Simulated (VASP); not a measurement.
The system is Te2Ru.

```
CELL_PARAMETERS angstrom
5.27958 0.00000 0.00000
-0.14277 6.51952 0.00000
0.04357 -0.08959 3.94979
ATOMIC_POSITIONS crystal
Te 0.28190 0.86760 0.50000
Te 0.71810 0.13240 0.50000
Te 0.78190 0.63240 0.00000
Te 0.21810 0.36760 0.00000
Ru 0.50000 0.50000 0.50000
Ru 0.00000 0.00000 0.00000
```

The cell isn't the ideal one: cell strained at random at fixed volume.

```yaml
Program: VASP 6.6.1
Task: relaxation of the atoms
Functional: RPBE
Dispersion: D4
Potentials_or_basis: VASP PAW PBE potentials, release 64 (Te, Ru_pv)
Cutoff: 520 eV
k_mesh: 5 × 4 × 7
Occupations: fermi-dirac, width 0.05 eV
Spin: no spin polarisation
```

At the start: pressure -1.5 GPa; volume 22.66 Å³/atom.

Where does the relaxation end?

Over 4 steps the energy falls by 2.9 meV/atom; space group P-1 (No. 2, to 0.05 Å).

The path:
```csv
step,energy change (eV),largest force (eV/Å),pressure (GPa)
1,0.0000,0.4125,-1.49
2,-0.0140,0.1745,-1.81
3,-0.0170,0.0373,-1.73
4,-0.0171,0.0090,-1.73
```

Final structure:
```
CELL_PARAMETERS angstrom
5.27958 0.00000 0.00000
-0.14277 6.51952 0.00000
0.04357 -0.08959 3.94979
ATOMIC_POSITIONS crystal
Te 0.28225 0.86370 0.49474
Te 0.71775 0.13630 0.50526
Te 0.78404 0.63416 0.00063
Te 0.21596 0.36584 0.99937
Ru 0.50000 0.50000 0.50000
Ru 0.00000 0.00000 0.00000
```

Caveat: the PAW data sets were made with another functional, which shifts forces and pressure a little.

Time and hardware: the RPBE+D4 relaxation behind this (6 atoms in its input) took 17 min on one MPI rank of Intel Xeon 6975P-C (Granite Rapids). The host was shared with other jobs.
